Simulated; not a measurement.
## YCrO4: the effect of fixed moment

Crystal: YCrO4.

```
CELL_PARAMETERS angstrom
-3.55600 3.55600 3.12550
3.55600 -3.55600 3.12550
3.55600 3.55600 -3.12550
ATOMIC_POSITIONS crystal
Y 0.75000 0.25000 0.50000
Y 0.00000 0.00000 0.00000
Cr 0.25000 0.75000 0.50000
Cr 0.50000 0.50000 0.00000
O 0.66800 0.85000 0.18200
O 0.60000 0.91800 0.68200
O 0.66800 0.48600 0.81800
O 0.23600 0.91800 0.31800
O 0.08200 0.76400 0.68200
O 0.15000 0.33200 0.81800
O 0.08200 0.40000 0.31800
O 0.51400 0.33200 0.18200
```

Alike in all runs:

```yaml
Program: an electronic-structure code
Task: single point
Functional: PBE
Potentials_or_basis: built-in PAW
Cutoff: "420 eV (not typed: the program's choice for these potentials)"
k_mesh: 5 × 5 × 5
Occupations: fermi-dirac, width 0.05 eV
```

```tsv
fixed moment	spin	starting moments	energy over the lowest run (meV/atom)	pressure (GPa)	largest force (eV/Å)
0	collinear spin, program default start	-	22.3	5.8	1.42
1.5	collinear spin, ferromagnetic start	[0.0, 0.0, 0.75, 0.75, 0.0, 0.0, 0.0, 0.0, 0.0, 0.0, 0.0, 0.0] μB	0.0	6.2	1.49
3	collinear spin, ferromagnetic start	[0.0, 0.0, 1.5, 1.5, 0.0, 0.0, 0.0, 0.0, 0.0, 0.0, 0.0, 0.0] μB	116.7	9.0	2.11
4.5	collinear spin, ferromagnetic start	[0.0, 0.0, 2.25, 2.25, 0.0, 0.0, 0.0, 0.0, 0.0, 0.0, 0.0, 0.0] μB	314.6	13.0	3.01
6	collinear spin, ferromagnetic start	[0.0, 0.0, 3.0, 3.0, 0.0, 0.0, 0.0, 0.0, 0.0, 0.0, 0.0, 0.0] μB	530.9	17.4	3.95
7.5	collinear spin, ferromagnetic start	[0.0, 0.0, 3.75, 3.75, 0.0, 0.0, 0.0, 0.0, 0.0, 0.0, 0.0, 0.0] μB	841.3	22.5	4.97
9	collinear spin, ferromagnetic start	[0.0, 0.0, 4.5, 4.5, 0.0, 0.0, 0.0, 0.0, 0.0, 0.0, 0.0, 0.0] μB	1184.0	27.7	5.97
12	collinear spin, ferromagnetic start	[0.0, 0.0, 6.0, 6.0, 0.0, 0.0, 0.0, 0.0, 0.0, 0.0, 0.0, 0.0] μB	?	?	?
```

Question: What does the run with fixed moment 12 give?

Answer: Energy over the lowest run 1954.7 meV/atom; pressure 37.8 GPa; largest force 7.86 eV/Å.

Worked out: A parabola through the other rows of the energy over the lowest run, of slope 358 meV/atom per unit of fixed moment there, extrapolates to 2134.3 meV/atom, against the run's 1954.7. A parabola through the other rows of the pressure, of slope 5.42 GPa per unit of fixed moment there, extrapolates to 42.6 GPa, against the run's 37.8. A parabola through the other rows of the largest force, of slope 1.07 eV/Å per unit of fixed moment there, extrapolates to 8.97 eV/Å, against the run's 7.86.

Caveats: the total moment is fixed, so each spin has its own Fermi level; forces of over 1 eV/Å show positions far from the minimum, so gaps and moduli don't describe the material at rest; the thresholds are loose for stress; the pressure on the cell as given is tens of GPa (some runs).

Time and hardware: 8 timed runs behind this (PBE single point; inputs of 12 atoms) needed 4.2 to 10 s of wall time each (median 8.6 s), on 4 threads of Arm Neoverse V2. Launch command: `dft run input.yaml --threads 4 --pin off --max-ram 11264MiB --backend cpu --events-out ev --progress --plain --runs-dir out`. The hosts were shared, and the program was a development build.
